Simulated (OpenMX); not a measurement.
# GaAs in OpenMX: convergence with criterion

Input of the first run (criterion 1.0e-3); the others differ in this setting and in those tied to it:

File GaAs.dat:

```
System.CurrrentDirectory             ./
System.Name                          GaAs
DATA.PATH                            ./DFT_DATA13
level.of.stdout                      1
level.of.fileout                     0
Species.Number                       2
<Definition.of.Atomic.Species
  As  As7.0-s3p2d2           As_CA13
  Ga  Ga7.0-s3p2d2           Ga_CA13
Definition.of.Atomic.Species>

Atoms.Number                         2
Atoms.SpeciesAndCoordinates.Unit     FRAC
<Atoms.SpeciesAndCoordinates
    1  As    0.7470070000    0.7510470000    0.7366950000   7.500  7.500
    2  Ga   -0.0031710000    0.0178710000   -0.0039160000   6.500  6.500
Atoms.SpeciesAndCoordinates>

Atoms.UnitVectors.Unit               Ang
<Atoms.UnitVectors
     0.0000000000    2.8268500000    2.8268500000
     2.8268500000    0.0000000000    2.8268500000
     2.8268500000    2.8268500000    0.0000000000
Atoms.UnitVectors>

scf.XcType                           LDA
scf.SpinPolarization                 off
scf.ElectronicTemperature            580.226
scf.energycutoff                     500.0
scf.maxIter                          100
scf.EigenvalueSolver                 band
scf.Kgrid                            7 7 7
scf.Mixing.Type                      rmm-diisk
scf.Init.Mixing.Weight               0.05
scf.Min.Mixing.Weight                0.001
scf.Max.Mixing.Weight                0.3
scf.Mixing.History                   25
scf.Mixing.StartPulay                8
scf.criterion                        1.0e-3
scf.stress.tensor                    on
MD.Type                              nomd
```

Potentials or basis: OpenMX 2013 LDA set, As7.0-s3p2d2, Ga7.0-s3p2d2, grid cutoff 500 Ry.

Run with:

```bash
$ openmx GaAs.dat -nt 1 > GaAs.std
```

The cell isn't the ideal one: atoms moved at random, drawn with an rms of 0.05 Å.

Hardware: 1 thread of Arm Neoverse V1 (shared host).

| criterion | energy less the tightest run, at zero smearing (meV/atom) | SCF cycles | CPU time (s) | peak memory (GiB) |
| --- | --- | --- | --- | --- |
| 1.0e-3 | 0.01 | 11 | 66 | 0.87 |
| 1.0e-4 | 0.00 | 12 | 68 | 0.87 |
| 1.0e-5 | 0.00 | 13 | 72 | 0.87 |
| 1.0e-6 | 0.00 | 15 | 77 | 0.87 |
| 1.0e-7 | 0.00 | 16 | 80 | 0.87 |
| 1.0e-8 | 0.00 | 16 | 81 | 0.87 |
| 1.0e-9 | 0.00 | 18 | 88 | 0.87 |
| 1.0e-10 | 0.00 | 18 | 86 | 0.87 |

Against the tightest run, the energy stays within 1 meV/atom from 1.0e-3 on. The tightest run that finished is the yardstick and may itself not be fully converged.

Caveat, for the tightest run too: an odd mesh through Γ misses points on the zone boundary, where band edges often lie; the basis of atomic orbitals isn't converged, which shifts pressures, moduli and gaps.
